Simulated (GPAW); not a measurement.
# KVF3 (Pm-3m) in GPAW: convergence with plane-wave cutoff (eV)

Aim: find how far plane-wave cutoff (eV) must go before the results for KVF3 settle, at PBE. This setting moves, with any that are tied to it; all else stays.

Program: GPAW 26.7.0. These are calculated values, not measurements. Logs are shortened: lines on timing, memory, paths and dates and some standing lists are left out, and cuts for length are marked. The log counts tension as positive stress, the text compression.

## 1. The structure

The structure is cubic, space group Pm-3m (No. 221). Conventional cell: a = 4.131 Å, b = 4.131 Å, c = 4.131 Å, α = 90.00°, β = 90.00°, γ = 90.00°. Around V (site symmetry m-3m) lie 6 F at 2.07 Å. K (site symmetry m-3m) is surrounded by 12 F at 2.92 Å. F (site symmetry 4/mmm) has 2 V at 2.07 Å as nearest neighbours.

## 2. With plane-wave cutoff (eV) 300

The input, run.py:

```python
from ase.dft.bandgap import bandgap
from ase.io import read, write
from ase.units import GPa
from gpaw import GPAW, PW

atoms = read('KVF3.xyz')
atoms.set_initial_magnetic_moments([2.0, 0.0, 0.0, 0.0, 0.0])

calc = GPAW(mode=PW(300),
            xc='PBE',
            kpts={'size': (4, 4, 4), 'gamma': True},
            occupations={'name': 'fermi-dirac', 'width': 0.05},
            nbands=38,
            convergence={'density': 1e-05, 'energy': 1e-05},
            maxiter=100,
            txt='gpaw.txt')
atoms.calc = calc
energy = atoms.get_potential_energy()
forces = atoms.get_forces()
stress = atoms.get_stress()
calc.write('gs.gpw')
write('result.traj', atoms)
print(f'Energy: {energy:.6f} eV')
print('Forces (eV/A):')
print(forces.round(4))
print('Stress (GPa):', (stress / GPa).round(3))
print('Moments:', calc.get_magnetic_moments().round(3))
print('Fermi level:', round(calc.get_fermi_level(), 4), 'eV')
print(f'Gap: {bandgap(calc)[0]:.4f} eV, direct: {bandgap(calc, direct=True)[0]:.4f} eV')
```

The input, KVF3.xyz:

```xyz
5
Lattice="4.1310000000 0.0000000000 0.0000000000 0.0000000000 4.1310000000 0.0000000000 0.0000000000 0.0000000000 4.1310000000" Properties=species:S:1:pos:R:3 pbc="T T T"
V      2.0655000000      2.0655000000      2.0655000000
K      0.0000000000      0.0000000000      0.0000000000
F      2.0655000000      0.0000000000      2.0655000000
F      0.0000000000      2.0655000000      2.0655000000
F      2.0655000000      2.0655000000      0.0000000000
```

Potentials or basis: GPAW PAW data sets (gpaw-data 1.2.1), pw.

Command:

```
OMP_NUM_THREADS=1 python run.py
```

It took 15 s on 1 thread of Arm Neoverse V2, shared host; peak memory 0.15 GiB.

Results:

* Free energy: -4.9885 eV
* Pressure: -178.9 GPa
* Band gap on the k mesh: 0.48 eV, indirect (least direct gap 1.11 eV)
* Net moment: 3.00 μB per cell
* Site moments: V +2.55; K +0.00; F +0.02 μB

## 3. With plane-wave cutoff (eV) 350

run.py: that of step 2 with these lines changed.

```diff
@@ -8,3 +8,3 @@
 
-calc = GPAW(mode=PW(300),
+calc = GPAW(mode=PW(350),
             xc='PBE',
```

KVF3.xyz is that of step 2.

Potentials or basis: GPAW PAW data sets (gpaw-data 1.2.1), pw.

Command:

```
OMP_NUM_THREADS=1 python run.py
```

It took 16 s on 1 thread of Arm Neoverse V2, shared host; peak memory 0.16 GiB.

Results:

```yaml
Free_energy: -19.2053 eV
Pressure: -88.0 GPa
Band_gap_on_the_k_mesh: 0.65 eV, indirect (least direct gap 1.14 eV)
Net_moment: 3.00 μB per cell
Site_moments: V +2.56; K +0.00; F +0.02 μB
```

## 4. With plane-wave cutoff (eV) 400

run.py: that of step 3 with these lines changed.

```diff
@@ -8,3 +8,3 @@
 
-calc = GPAW(mode=PW(350),
+calc = GPAW(mode=PW(400),
             xc='PBE',
```

KVF3.xyz is that of step 3.

Command:

```
OMP_NUM_THREADS=1 python run.py
```

It took 16 s on 1 thread of Arm Neoverse V2, shared host; peak memory 0.16 GiB.

What came out:

```yaml
Free_energy: -24.8259 eV
Pressure: -39.5 GPa
Band_gap_on_the_k_mesh: 0.72 eV, indirect (least direct gap 1.18 eV)
Net_moment: 3.00 μB per cell
Site_moments: V +2.56; K +0.00; F +0.02 μB
```

## 5. With plane-wave cutoff (eV) 500

run.py: that of step 4 with these lines changed.

```diff
@@ -8,3 +8,3 @@
 
-calc = GPAW(mode=PW(400),
+calc = GPAW(mode=PW(500),
             xc='PBE',
```

KVF3.xyz is that of step 4.

Command:

```
OMP_NUM_THREADS=1 python run.py
```

Run time: 27 s. Hardware: 1 thread of Arm Neoverse V2, shared host; peak memory 0.19 GiB.

What came out:

```
Free energy            : -27.8151 eV
Pressure               : -2.7 GPa
Band gap on the k mesh : 0.76 eV, indirect (least direct gap 1.19 eV)
Net moment             : 3.00 μB per cell
Site moments           : V +2.56; K +0.00; F +0.02 μB
```

## 6. With plane-wave cutoff (eV) 600

run.py: that of step 5 with these lines changed.

```diff
@@ -8,3 +8,3 @@
 
-calc = GPAW(mode=PW(500),
+calc = GPAW(mode=PW(600),
             xc='PBE',
```

KVF3.xyz is that of step 5.

Potentials or basis: GPAW PAW data sets (gpaw-data 1.2.1), pw.

Command:

```
OMP_NUM_THREADS=1 python run.py
```

Wall time 29 s (1 thread of Arm Neoverse V2, shared host); peak memory 0.2 GiB.

It converged, with:

* Free energy: -28.0689 eV
* Pressure: 3.1 GPa
* Band gap on the k mesh: 0.77 eV, indirect (least direct gap 1.20 eV)
* Net moment: 3.00 μB per cell
* Site moments: V +2.56; K +0.00; F +0.02 μB

## 7. With plane-wave cutoff (eV) 700

run.py: that of step 6 with these lines changed.

```diff
@@ -8,3 +8,3 @@
 
-calc = GPAW(mode=PW(600),
+calc = GPAW(mode=PW(700),
             xc='PBE',
```

KVF3.xyz is that of step 6.

Command:

```
OMP_NUM_THREADS=1 python run.py
```

Run time: 38 s. Hardware: 1 thread of Arm Neoverse V2, shared host; peak memory 0.22 GiB.

The run converged. Its results:

```
Free energy            : -28.1049 eV
Pressure               : 2.6 GPa
Band gap on the k mesh : 0.77 eV, indirect (least direct gap 1.20 eV)
Net moment             : 3.00 μB per cell
Site moments           : V +2.56; K +0.00; F +0.02 μB
```

## 8. With plane-wave cutoff (eV) 800

run.py: that of step 7 with these lines changed.

```diff
@@ -8,3 +8,3 @@
 
-calc = GPAW(mode=PW(700),
+calc = GPAW(mode=PW(800),
             xc='PBE',
```

KVF3.xyz is that of step 7.

Command:

```
OMP_NUM_THREADS=1 python run.py
```

Run time: 43 s. Hardware: 1 thread of Arm Neoverse V2, shared host; peak memory 0.24 GiB.

Results (log left out):

- Free energy: -28.2009 eV
- Pressure: 2.0 GPa
- Band gap on the k mesh: 0.77 eV, indirect (least direct gap 1.20 eV)
- Net moment: 3.00 μB per cell
- Site moments: V +2.56; K +0.00; F +0.02 μB

## 9. With plane-wave cutoff (eV) 1000

run.py: that of step 8 with these lines changed.

```diff
@@ -8,3 +8,3 @@
 
-calc = GPAW(mode=PW(800),
+calc = GPAW(mode=PW(1000),
             xc='PBE',
```

KVF3.xyz is that of step 8.

Potentials or basis: GPAW PAW data sets (gpaw-data 1.2.1), pw.

Command:

```
OMP_NUM_THREADS=1 python run.py
```

Run time: 55 s. Hardware: 1 thread of Arm Neoverse V2, shared host; peak memory 0.3 GiB.

It converged, with:

```yaml
Free_energy: -28.3904 eV
Pressure: 2.4 GPa
Band_gap_on_the_k_mesh: 0.77 eV, indirect (least direct gap 1.20 eV)
Net_moment: 3.00 μB per cell
Site_moments: V +2.56; K +0.00; F +0.02 μB
```

## 10. With plane-wave cutoff (eV) 1200

run.py: that of step 9 with these lines changed.

```diff
@@ -8,3 +8,3 @@
 
-calc = GPAW(mode=PW(1000),
+calc = GPAW(mode=PW(1200),
             xc='PBE',
```

KVF3.xyz is that of step 9.

Potentials or basis: GPAW PAW data sets (gpaw-data 1.2.1), pw.

Command:

```
OMP_NUM_THREADS=1 python run.py
```

gpaw.txt:

```text
__  _  _
 | _ |_)|_||  |
 |__||  | ||/\| - 26.7.0

Input parameters:
  mode=PW(ecut=1200.0),
  convergence={'density': 1e-05, 'energy': 1e-05},
  kpts=MonkhorstPack(size=(4, 4, 4), gamma=True),
  maxiter=100,
  nbands=38,
  occupations=Occupations(name='fermi-dirac', width=0.05),
  xc=XC(name='PBE')

Diagonalizing LCAO Hamiltonian
Converting LCAO to pw mode
    .---------.
   /|         |
  / |         |
 *  |         |
 |F |  V      |
 |  .---------.
 | /  F      /
 |/    F    /
 K---------*

Atoms  # Å, Bohr magnetons
|   | symbol |        x |        y |        z |    initial magnetic moments |
|---|--------|----------|----------|----------|-----------------------------|
| 0 |      V | 2.065500 | 2.065500 | 2.065500 | ( 0.0000,  0.0000,  2.0000) |
| 1 |      K | 0.000000 | 0.000000 | 0.000000 | ( 0.0000,  0.0000,  0.0000) |
| 2 |      F | 2.065500 | 0.000000 | 2.065500 | ( 0.0000,  0.0000,  0.0000) |
| 3 |      F | 0.000000 | 2.065500 | 2.065500 | ( 0.0000,  0.0000,  0.0000) |
| 4 |      F | 2.065500 | 2.065500 | 0.000000 | ( 0.0000,  0.0000,  0.0000) |

Unit cell  # Å
| periodic |        x |        y |        z |  lengths |    angles |
|----------|----------|----------|----------|----------|-----------|
|      yes | 4.131000 | 0.000000 | 0.000000 | 4.131000 | 90.000000 |
|      yes | 0.000000 | 4.131000 | 0.000000 | 4.131000 | 90.000000 |
|      yes | 0.000000 | 0.000000 | 4.131000 | 4.131000 | 90.000000 |

Number of symmetries: 48
Symmetry operations  # r_c * U_cc + t_c -> r_c
|    | kind |            matrix            |
|----|------|------------------------------|
|  0 |  E   |  1, 0, 0,  0, 1, 0,  0, 0, 1 |
|  1 |  σ   |  1, 0, 0,  0, 1, 0,  0, 0,-1 |
|  2 |  σ   |  1, 0, 0,  0, 0, 1,  0, 1, 0 |
|  3 |  C4  |  1, 0, 0,  0, 0, 1,  0,-1, 0 |
|  4 |  C4  |  1, 0, 0,  0, 0,-1,  0, 1, 0 |
|  5 |  σ   |  1, 0, 0,  0, 0,-1,  0,-1, 0 |
|  6 |  σ   |  1, 0, 0,  0,-1, 0,  0, 0, 1 |
[... 214 lines left out ...]
  Kinetic:          27.047488
  Coulomb:         -22.933516
  Zero:             -0.758454
  External:          0.000000
  Xc:              -31.818580
  Entropy:          -0.000042
  Spinorbit:         0.000000
  ----------------------------
  Free energy:     -28.463104
  Extrapolated:    -28.463083

dipole moment: (-27.379762, -27.379762, -27.379762)  # |e|*Ang

Total magnetic moment: (0.000000, 0.000000, 2.999994)

Local magnetic moments
|        x |        y |        z |
|----------|----------|----------|
| 0.000000 | 0.000000 | 2.563111 |  # V    0
| 0.000000 | 0.000000 | 0.002470 |  # K    1
| 0.000000 | 0.000000 | 0.024169 |  # F    2
| 0.000000 | 0.000000 | 0.024169 |  # F    3
| 0.000000 | 0.000000 | 0.024169 |  # F    4

Fermi level: 6.840
Eigenvalues  # (at kpt = [0.000, 0.000, 0.000])
| band index |      eig [eV] | occ [0-1] |      eig [eV] | occ [0-1] |
|------------|---------------|-----------|---------------|-----------|
|          0 |       -58.834 |     1.000 |       -56.203 |     1.000 |
|        ... |               |           |               |           |
|         14 |        -0.345 |     1.000 |        -0.253 |     1.000 |
|         15 |        -0.345 |     1.000 |        -0.253 |     1.000 |
|         16 |        -0.345 |     1.000 |        -0.253 |     1.000 |
|         17 |        -0.121 |     1.000 |        -0.075 |     1.000 |
|         18 |        -0.121 |     1.000 |        -0.075 |     1.000 |
|         19 |        -0.121 |     1.000 |        -0.075 |     1.000 |
|         20 |         5.248 |     1.000 |         7.560 |     0.000 |
|         21 |         5.248 |     1.000 |         8.138 |     0.000 |
|         22 |         5.248 |     1.000 |         8.138 |     0.000 |
|         23 |         7.202 |     0.001 |         8.138 |     0.000 |
|         24 |         7.248 |     0.000 |         8.578 |     0.000 |
|         25 |         7.248 |     0.000 |         8.578 |     0.000 |
|         26 |        10.403 |     0.000 |        10.422 |     0.000 |
|         27 |        10.403 |     0.000 |        10.422 |     0.000 |
|         28 |        12.826 |     0.000 |        13.039 |     0.000 |
|        ... |               |           |               |           |
|         37 |        22.514 |     0.000 |        23.495 |     0.000 |

Gap: 0.773 eV
Transition (v -> c):
  (s=0, k=9, n=22, [0.50, 0.50, 0.50]) -> (s=0, k=0, n=23, [0.00, 0.00, 0.00])
Direct/indirect transitions are different
Direct gap: 1.200 eV
Transition at: (s=0, k=7, n=22, [0.50, 0.50, 0.00])

Forces  # eV/Ang
|        x |        y |        z |
|----------|----------|----------|
|  0.00000 |  0.00000 |  0.00000 |  # V    0
|  0.00000 |  0.00000 |  0.00000 |  # K    1
|  0.00000 | -0.00000 | -0.00000 |  # F    2
| -0.00000 |  0.00000 |  0.00000 |  # F    3
| -0.00000 | -0.00000 | -0.00000 |  # F    4

Stress tensor  # eV/Ang^3
|         x |         y |         z |
|-----------|-----------|-----------|
| -0.018986 |  0.000000 |  0.000000 |
|  0.000000 | -0.018986 |  0.000000 |
|  0.000000 |  0.000000 | -0.018986 |

# Writing to gs.gpw (mode='')
```

stdout:

```text
Energy: -28.463083 eV
Forces (eV/A):
[[ 0.  0.  0.]
 [ 0.  0.  0.]
 [ 0. -0. -0.]
 [-0.  0.  0.]
 [-0. -0. -0.]]
Stress (GPa): [-3.042 -3.042 -3.042  0.     0.     0.   ]
Moments: [2.563e+00 2.000e-03 2.400e-02 2.400e-02 2.400e-02]
Fermi level: 6.8396 eV
Gap: 0.7729 eV, direct: 1.1999 eV
```

Wall time 90 s (1 thread of Arm Neoverse V2, shared host); peak memory 0.36 GiB.

Results:

```
Free energy            : -28.4631 eV
Pressure               : 3.0 GPa
Band gap on the k mesh : 0.77 eV, indirect (least direct gap 1.20 eV)
Net moment             : 3.00 μB per cell
Site moments           : V +2.56; K +0.00; F +0.02 μB
```

## 11. The series at a glance

```csv
plane-wave cutoff (eV),"energy less the tightest run, at zero smearing (meV/atom)",pressure (GPa),largest site moment (μB),gap on the mesh (eV),SCF cycles,CPU time (s),peak memory (GiB)
300,4694.94,-178.88,2.55,0.480,11,15,0.15
350,1851.56,-87.98,2.56,0.651,11,16,0.16
400,727.43,-39.46,2.56,0.723,10,16,0.16
500,129.60,-2.69,2.56,0.763,11,27,0.19
600,78.84,3.13,2.56,0.766,11,29,0.2
700,71.65,2.64,2.56,0.766,10,38,0.22
800,52.43,2.01,2.56,0.768,11,43,0.24
1000,14.53,2.39,2.56,0.772,11,55,0.3
1200,0.00,3.04,2.56,0.773,11,90,0.36
```

Against the tightest run, the largest site moment stays within 0.02 μB from 300 on; the gap on the mesh stays within 0.01 eV from 600 on. Not settled before the last step: the energy (to 1 meV/atom), the pressure (to 0.1 GPa). The tightest run that finished is the yardstick and may itself not be fully converged.
